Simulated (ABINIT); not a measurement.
# CrN (F-43m) in ABINIT: equation of state

Aim: energy against volume of CrN in PBEsol, for its equilibrium volume and stiffness.

Everything below comes from runs of ABINIT 10.8.3 (patched build). Logs are shortened: lines on timing, memory, paths and dates and some standing lists are left out, and cuts for length are marked. The log counts tension as positive stress, the text compression.

## Step 1: The structure

It takes space group F-43m (No. 216, cubic). Conventional cell: a = 4.400 Å, b = 4.400 Å, c = 4.400 Å, α = 90.00°, β = 90.00°, γ = 90.00°. Cr (site symmetry -43m) has 4 N at 1.91 Å as nearest neighbours. N (site symmetry -43m) is surrounded by 4 Cr at 1.91 Å.

The cell comes from a database or a generator and needn't be the stable form of this composition.

## Step 2: Equation of state, PBEsol, collinear spin, ferromagnetic start

run.abi reads:

```
# Datasets: one volume each
ndtset 7
getwfk -1
scalecart1 3*0.9795861087
scalecart2 3*0.9864848297
scalecart3 3*0.9932883884
scalecart4 3*1.0000000000
scalecart5 3*1.0066227096
scalecart6 3*1.0131594038
scalecart7 3*1.0196128224

# Pseudopotentials
pp_dirpath "./"
pseudos "Cr.upf, N.upf"

# Structure
acell 3.11106933 3.11106933 3.11106933 Angstrom
rprim
     0.0000000000     0.7071067812     0.7071067812
     0.7071067812     0.0000000000     0.7071067812
     0.7071067812     0.7071067812     0.0000000000
ntypat 2
znucl 24 7
natom 2
typat 1 2
xred
     0.7500000000     0.7500000000     0.7500000000
     0.0000000000     0.0000000000     0.0000000000

# Plane-wave basis
ecut 47.0

# k points
kptopt 1
ngkpt 10 10 10
nshiftk 1
shiftk 0.0 0.0 0.0

# Exchange and correlation
ixc -116133

# Bands and occupations
nband 15
occopt 3
tsmear 0.05 eV

# Spin
nsppol 2
spinat
     0.0000000000     0.0000000000     3.0000000000
     0.0000000000     0.0000000000     0.0000000000

# SCF cycle
nstep 100
tolvrs 1.0e-10

# Output
iomode 3
prtwf 1
prtden 0
prteig 0
prtebands 0
enunit 2
```

Potentials or basis: PseudoDojo NC SR PBEsol v0.4.1 standard.

On the command line:

```sh
abinit run.abi > log 2>&1
```

run.abo:

```text
.Version 10.8.3 of ABINIT
 DATASET    1 : space group F-4 3 m (#216); Bravais cF (face-center cubic)
================================================================================
 Values of the parameters that define the memory need for DATASET  1.
     intxc =       0    ionmov =       0      iscf =       7    lmnmax =       6
     lnmax =       6     mgfft =      36  mpssoang =       3    mqgrid =    3001
     natom =       2  nloc_mem =       1    nspden =       2   nspinor =       1
    nsppol =       2      nsym =      24    n1xccc =    2501    ntypat =       2
    occopt =       3   xclevel =       2
       mpw =        2097          nfft =       46656          nkpt =          47
================================================================================
================================================================================
[... 61 lines left out ...]
 DATASET    7 : space group F-4 3 m (#216); Bravais cF (face-center cubic)
================================================================================
 Values of the parameters that define the memory need for DATASET  7.
     intxc =       0    ionmov =       0      iscf =       7    lmnmax =       6
     lnmax =       6     mgfft =      40  mpssoang =       3    mqgrid =    3001
     natom =       2  nloc_mem =       1    nspden =       2   nspinor =       1
    nsppol =       2      nsym =      24    n1xccc =    2501    ntypat =       2
    occopt =       3   xclevel =       2
       mpw =        2361          nfft =       64000          nkpt =          47
================================================================================
================================================================================

--------------------------------------------------------------------------------
------------- Echo of variables that govern the present computation ------------
--------------------------------------------------------------------------------
 -outvars: echo values of preprocessed input variables --------
            acell      5.8790689924E+00  5.8790689924E+00  5.8790689924E+00 Bohr
              amu      5.19961000E+01  1.40067400E+01
             ecut      4.70000000E+01 Hartree
           enunit           2
           getwfk          -1
              ixc     -116133
           jdtset        1    2    3    4    5    6    7
         kptrlatt       10    0    0      0   10    0      0    0   10
          kptrlen1     5.75905432E+01
          kptrlen2     5.79961237E+01
          kptrlen3     5.83961096E+01
          kptrlen4     5.87906899E+01
          kptrlen5     5.91800436E+01
          kptrlen6     5.95643404E+01
          kptrlen7     5.99437413E+01
            natom           2
            nband          15
           ndtset           7
            ngfft1         36      36      36
            ngfft2         36      36      36
            ngfft3         40      40      40
            ngfft4         40      40      40
            ngfft5         40      40      40
            ngfft6         40      40      40
            ngfft7         40      40      40
             nkpt          47
           nspden           2
           nsppol           2
            nstep         100
             nsym          24
           ntypat           2
           occopt           3
           prtden           0
        prtebands           0
           prteig           0
            rprim1     0.0000000000E+00  6.9267198023E-01  6.9267198023E-01
                       6.9267198023E-01  0.0000000000E+00  6.9267198023E-01
                       6.9267198023E-01  6.9267198023E-01  0.0000000000E+00
            rprim2     0.0000000000E+00  6.9755011263E-01  6.9755011263E-01
                       6.9755011263E-01  0.0000000000E+00  6.9755011263E-01
                       6.9755011263E-01  6.9755011263E-01  0.0000000000E+00
            rprim3     0.0000000000E+00  7.0236095512E-01  7.0236095512E-01
                       7.0236095512E-01  0.0000000000E+00  7.0236095512E-01
                       7.0236095512E-01  7.0236095512E-01  0.0000000000E+00
            rprim4     0.0000000000E+00  7.0710678120E-01  7.0710678120E-01
                       7.0710678120E-01  0.0000000000E+00  7.0710678120E-01
                       7.0710678120E-01  7.0710678120E-01  0.0000000000E+00
            rprim5     0.0000000000E+00  7.1178974407E-01  7.1178974407E-01
                       7.1178974407E-01  0.0000000000E+00  7.1178974407E-01
[... 21 lines left out ...]
           xangst5     3.3216408633E+00  3.3216408633E+00  3.3216408633E+00
                       0.0000000000E+00  0.0000000000E+00  0.0000000000E+00
           xangst6     3.3432105640E+00  3.3432105640E+00  3.3432105640E+00
                       0.0000000000E+00  0.0000000000E+00  0.0000000000E+00
           xangst7     3.3645054729E+00  3.3645054729E+00  3.3645054729E+00
                       0.0000000000E+00  0.0000000000E+00  0.0000000000E+00
            xcart1     6.1083995413E+00  6.1083995413E+00  6.1083995413E+00
                       0.0000000000E+00  0.0000000000E+00  0.0000000000E+00
            xcart2     6.1514178567E+00  6.1514178567E+00  6.1514178567E+00
                       0.0000000000E+00  0.0000000000E+00  0.0000000000E+00
            xcart3     6.1938427691E+00  6.1938427691E+00  6.1938427691E+00
                       0.0000000000E+00  0.0000000000E+00  0.0000000000E+00
            xcart4     6.2356943275E+00  6.2356943275E+00  6.2356943275E+00
                       0.0000000000E+00  0.0000000000E+00  0.0000000000E+00
            xcart5     6.2769915202E+00  6.2769915202E+00  6.2769915202E+00
                       0.0000000000E+00  0.0000000000E+00  0.0000000000E+00
            xcart6     6.3177523471E+00  6.3177523471E+00  6.3177523471E+00
                       0.0000000000E+00  0.0000000000E+00  0.0000000000E+00
            xcart7     6.3579938929E+00  6.3579938929E+00  6.3579938929E+00
                       0.0000000000E+00  0.0000000000E+00  0.0000000000E+00
             xred      7.5000000000E-01  7.5000000000E-01  7.5000000000E-01
                       0.0000000000E+00  0.0000000000E+00  0.0000000000E+00
            znucl       24.00000    7.00000

================================================================================

 chkinp: Checking input parameters for consistency, jdtset=   1.

 chkinp: Checking input parameters for consistency, jdtset=   2.
[... 29 lines left out ...]
 getcut: wavevector=  0.0000  0.0000  0.0000  ngfft=  36  36  36
         ecut(hartree)=     47.000   => boxcut(ratio)=   2.02552

--- Pseudopotential description ------------------------------------------------
- pspini: atom type   1  psp file is ./Cr.upf
12 -116133 2 -1 1638                          pspcod,pspxc,lmax,lloc,mmax
     nproj     2     2     2

- pspini: atom type   2  psp file is ./N.upf
12 -116133 1 -1 1058                          pspcod,pspxc,lmax,lloc,mmax
     nproj     2     2     0

   4.27841723E+02                                ecore*ucvol(ha*bohr**3)
--------------------------------------------------------------------------------

================================================================================

--- !BeginCycle
iteration_state: {dtset: 1, }
solver: {iscf: 7, nstep: 100, nline: 4, wfoptalg: 0, }
tolerances: {tolvrs: 1.00E-10, }
...
[... 353 lines left out ...]
 getcut: wavevector=  0.0000  0.0000  0.0000  ngfft=  40  40  40
         ecut(hartree)=     47.000   => boxcut(ratio)=   2.21954

 getcut : COMMENT -
  Note that boxcut > 2.2 ; recall that boxcut=Gcut(box)/Gcut(sphere) = 2
  is sufficient for exact treatment of convolution.
  Such a large boxcut is a waste : you could raise ecut
  e.g. ecut=   57.884450 Hartrees makes boxcut=2

--------------------------------------------------------------------------------

-inwffil : will read wavefunctions from disk file runo_DS2_WFK.nc

================================================================================
[... 174 lines left out ...]
 getcut: wavevector=  0.0000  0.0000  0.0000  ngfft=  40  40  40
         ecut(hartree)=     47.000   => boxcut(ratio)=   2.20464

 getcut : COMMENT -
  Note that boxcut > 2.2 ; recall that boxcut=Gcut(box)/Gcut(sphere) = 2
  is sufficient for exact treatment of convolution.
  Such a large boxcut is a waste : you could raise ecut
  e.g. ecut=   57.110061 Hartrees makes boxcut=2

--------------------------------------------------------------------------------

-inwffil : will read wavefunctions from disk file runo_DS3_WFK.nc

================================================================================
[... 692 lines left out ...]
-Cartesian components of stress tensor (GPa)         [Pressure= -1.8117E+01 GPa]
- sigma(1 1)=  1.81174283E+01  sigma(3 2)=  0.00000000E+00
- sigma(2 2)=  1.81174283E+01  sigma(3 1)=  0.00000000E+00
- sigma(3 3)=  1.81174283E+01  sigma(2 1)=  0.00000000E+00

== END DATASET(S) ==============================================================
================================================================================

 -outvars: echo values of variables after computation  --------
            acell      5.8790689924E+00  5.8790689924E+00  5.8790689924E+00 Bohr
           etotal1    -9.9281815005E+01
           etotal2    -9.9282107721E+01
           etotal3    -9.9281926089E+01
           etotal4    -9.9281316535E+01
           etotal5    -9.9280337188E+01
           etotal6    -9.9279025518E+01
           etotal7    -9.9277404795E+01
            fcart1     8.2651924768E-30  8.2651924768E-30 -2.4795577430E-29
                      -8.2651924768E-30 -8.2651924768E-30  2.4795577430E-29
            fcart2     3.2829568148E-29  3.2829568148E-29 -9.8488704445E-29
                      -3.2829568148E-29 -3.2829568148E-29  9.8488704445E-29
            fcart3    -1.6302350517E-29 -1.6302350517E-29  4.8907051550E-29
                       1.6302350517E-29  1.6302350517E-29 -4.8907051550E-29
            fcart4    -0.0000000000E+00 -0.0000000000E+00 -0.0000000000E+00
                      -0.0000000000E+00 -0.0000000000E+00 -0.0000000000E+00
            fcart5    -0.0000000000E+00 -0.0000000000E+00 -0.0000000000E+00
                      -0.0000000000E+00 -0.0000000000E+00 -0.0000000000E+00
[... 38 lines left out ...]
                       0.0000000000E+00  0.0000000000E+00  0.0000000000E+00
           xangst1     3.2324258302E+00  3.2324258302E+00  3.2324258302E+00
                       0.0000000000E+00  0.0000000000E+00  0.0000000000E+00
           xangst2     3.2551901423E+00  3.2551901423E+00  3.2551901423E+00
                       0.0000000000E+00  0.0000000000E+00  0.0000000000E+00
           xangst3     3.2776404391E+00  3.2776404391E+00  3.2776404391E+00
                       0.0000000000E+00  0.0000000000E+00  0.0000000000E+00
           xangst4     3.2997873300E+00  3.2997873300E+00  3.2997873300E+00
                       0.0000000000E+00  0.0000000000E+00  0.0000000000E+00
           xangst5     3.3216408633E+00  3.3216408633E+00  3.3216408633E+00
                       0.0000000000E+00  0.0000000000E+00  0.0000000000E+00
           xangst6     3.3432105640E+00  3.3432105640E+00  3.3432105640E+00
                       0.0000000000E+00  0.0000000000E+00  0.0000000000E+00
           xangst7     3.3645054729E+00  3.3645054729E+00  3.3645054729E+00
                       0.0000000000E+00  0.0000000000E+00  0.0000000000E+00
             xred      7.5000000000E-01  7.5000000000E-01  7.5000000000E-01
                       0.0000000000E+00  0.0000000000E+00  0.0000000000E+00
 Calculation completed.
```

Wall time 12 min (1 thread of Arm Neoverse V1, shared host); peak memory 0.17 GiB.

What came out:

```yaml
Equilibrium_volume: 10.24 Å³/atom
Bulk_modulus: 230 GPa
Pressure_derivative_of_the_bulk_modulus: "4.5 (rough: it moves with the points fitted)"
```

Energy against volume, from the lowest point:
| volume (Å³/atom) | energy (meV/atom) |
| --- | --- |
| 10.007 | 3.98 |
| 10.220 | 0.00 |
| 10.433 | 2.47 |
| 10.646 | 10.76 |
| 10.859 | 24.09 |
| 11.072 | 41.94 |
| 11.285 | 63.99 |

Caveat: pressures at fixed basis lie under the slope of the energies.
